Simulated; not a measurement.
Bands of YAl3

```
Y Al
1.0
     4.24003    0.00000    0.00000
     0.00000    4.24003    0.00000
     0.00000    0.00000    4.24003
Y Al
1 3
Direct
  0.00000 0.00000 0.00000
  0.00000 0.50000 0.50000
  0.50000 0.50000 0.00000
  0.50000 0.00000 0.50000
```

Atoms are numbered in the order listed.

The cell is the one relaxed in the Materials Project (mp-11231), not relaxed further here; entries there can be hypothetical.

Computed with DFT, r2SCAN, all-electron LAPW, scalar-relativistic.

The runs use a Γ-centred 8×8×8 k mesh, Fermi–Dirac smearing of 0.05 eV, basis error target 0.5 meV/atom, no spin polarisation.

Points in fractions of the reciprocal vectors of this cell: Γ (0, 0, 0), X (0, 0.5, 0), M (0.5, 0.5, 0), R (0.5, 0.5, 0.5). The path joins them by straight lines in the order Γ–X–M–Γ–R–X–R–M; legs that retrace an earlier one aren't tabulated. Energies are in eV from the Fermi level.

Q: List the levels at R between -14 and 2.5 eV.

A: -5.15 (×3), -4.44, -2.51 (×3), 1.94.

Q: List the levels at Γ between -14 and 2.5 eV.

A: -9.97, -2.99 (×2), -1.68 (×3), 1.85 (×3), 1.89.

Q: List the levels at X between -14 and 2.5 eV.

A: -7.94, -7.30, -1.95 (×2), -1.74, 0.32, 1.24 (×2), 1.69, 2.41.

Q: What is the band gap?

A: none: bands cross the Fermi level, a metal.

Time and hardware: the run behind this (4 atoms in its input) needed 33 s of wall time on one thread (processor not recorded). Command: `dft run input.yaml --threads 1 --pin off --max-ram 4096MiB --backend cpu --events-out ev --progress --plain --runs-dir out`. The program was a development build.
